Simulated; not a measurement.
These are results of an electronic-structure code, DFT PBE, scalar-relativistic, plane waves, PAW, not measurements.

Cutoff 420 eV; k points 10×10×10 on the computed 4-atom cell (Γ-centred); Gaussian smearing, width 0.10 eV; no spin polarisation.

Structure with the computed forces (eV/Å) in the last three columns:

```xyz
4
Lattice="3.1333 -3.4730 0.0000 3.1333 3.4730 0.0000 0.0000 0.0000 5.1846" Properties=species:S:1:pos:R:3:forces:R:3 pbc="T T T" pressure_GPa=-1.21
Na    3.1333   -1.0575    1.2961    0.0000    0.1730    0.0000
Na    3.1333    1.0575    3.8884    0.0000   -0.1730    0.0000
Ga    3.1333    2.9486    1.2961    0.0000   -0.0910    0.0000
Ga    3.1333   -2.9486    3.8884    0.0000    0.0910    0.0000
```

Stress tensor (GPa, compression positive):

```
-1.21  0.00  0.00
 0.00  0.83  0.00
 0.00  0.00 -3.25
```

Cost: the PBE single point behind this (4 atoms in its input) took 57 s (wall time) on one thread (processor not recorded). The program was a development build.
